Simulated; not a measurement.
**In2Te3 (Imm2) at 2 levels of theory**

One geometry, relaxed with PBE; plane waves with PAW potentials, scalar-relativistic. No spin polarisation. Gaps are the least over mesh and band path; pressure is positive in compression.

```
In Te
1.0
    -2.22990    6.70028    3.19859
     2.22990   -6.70028    3.19859
     2.22990    6.70028   -3.19859
In Te
2 3
Direct
  0.39990 0.23948 0.16043
  0.07905 0.23948 0.83957
  0.67829 0.02719 0.65110
  0.96682 0.96682 0.00000
  0.37609 0.02719 0.34890
```

| level | cutoff (eV) | k mesh | gap (eV) | pressure (GPa) |
| --- | --- | --- | --- | --- |
| PBE | 420 | 10×10×10 | 0.11 | 0.0 |

Problem. What comes out on the same cell with PBEsol?

Solution.
```tsv
level	cutoff (eV)	k mesh	gap (eV)	pressure (GPa)
PBEsol	420	10×10×10	0.03	-1.9
```

Spin-orbit coupling matters for the bands of heavy elements and is left out.

It was relaxed from a Materials Project cell.

Timing: 3 of the runs behind this (inputs of 5 atoms) took 7.7 to 11 min of wall time each, on one thread of Intel Xeon Platinum 8259CL (Skylake/Cascade Lake). The hosts were shared, and the program was a development build.
